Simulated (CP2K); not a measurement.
Runs of CP2K 2026.2 on CrBr2. The structure is monoclinic, space group C2/m (No. 12). Conventional cell: a = 7.489 Å, b = 3.662 Å, c = 6.507 Å, α = 90.00°, β = 96.41°, γ = 90.00°. Around Br (site symmetry m) lie 2 Cr at 2.55 Å. Cr (site symmetry 2/m) has 4 Br at 2.55 Å as nearest neighbours. The cell is a database's computed one.

| level | potentials or basis | smearing | EPS_DEFAULT | NGRIDS | points a segment of the path (NPOINTS) | bands added on the path | CUTOFF of the grids | gap on the mesh (eV) | pressure (GPa) | moment (μB) | largest force (eV/Å) |
| --- | --- | --- | --- | --- | --- | --- | --- | --- | --- | --- | --- |
| TASK | POTENTIAL_UZH Br GTH-SCAN-q7, Cr GTH-SCAN-q14; TZVP-MOLOPT-SCAN-GTH basis | fermi-dirac 0.01 eV | 1.0E-10 | 4 | 6 | 2 | 675 Ry | 1.16 | 5.6 | 4.00 | 0.39 |
| r2SCAN | POTENTIAL_UZH Br GTH-SCAN-q7, Cr GTH-SCAN-q14; DZVP-MOLOPT-SCAN-GTH basis | fermi-dirac 0.05 eV | 1.0E-9 | 5 | 8 | 2 | 675 Ry | 1.16 | (a) | 4.00 | 0.06 |
| LDA | GTH_POTENTIALS Br GTH-PADE-q7, Cr GTH-PADE-q14; TZVP-MOLOPT-PBE-GTH, TZVP-MOLOPT-SR-GTH basis | fermi-dirac 0.1 eV | 1.0E-9 | 4 | 8 | 2 | 500 Ry | 0.30 | -3.9 | 4.00 | 0.48 |
| r2SCAN | POTENTIAL_UZH Br GTH-SCAN-q7, Cr GTH-SCAN-q14; TZVP-MOLOPT-SCAN-GTH basis | fermi-dirac 0.05 eV | 1.0E-9 | 4 | 6 | 2 | 675 Ry | 1.14 | (b) | 4.00 | 0.08 |
| LDA | GTH_POTENTIALS Br GTH-PADE-q7, Cr GTH-PADE-q14; TZVP-MOLOPT-PBE-GTH, TZVP-MOLOPT-SR-GTH basis | fermi-dirac 0.01 eV | 1.0E-9 | 4 | 8 | 4 | 500 Ry | 0.28 | -3.9 | 4.00 | 0.50 |

Alike in all rows: task band structure; spin collinear, ferromagnetic start; cell as given; k mesh 8 × 8 × 4.

Estimate the missing entries.

(a) -0.2; (b) -0.1.

Caveats: the basis of atomic orbitals isn't converged, which shifts pressures, moduli and gaps; the potentials were made for another functional, which shifts forces and pressure (some runs).

A k mesh can miss the band edges, and the runs leave out spin-orbit coupling on Br.

Not every run made on this cell is shown here.

Wall time of the runs with 3 atoms in the input: LDA band structure (2 runs), 40 to 51 s each on one thread; r2SCAN band structure (2 runs), 73 s to 3.5 min each on 1 to 2 threads; TASK band structure, 5.2 min on one thread. They ran on various Arm Neoverse and Intel Xeon processors. Launch command of the longest: `OMP_NUM_THREADS=1 cp2k.psmp -i crbr2_bands.inp -o crbr2_bands.out`. The times give a sense of scale, and aren't a controlled comparison. The hosts were shared with other jobs, which can slow a run.
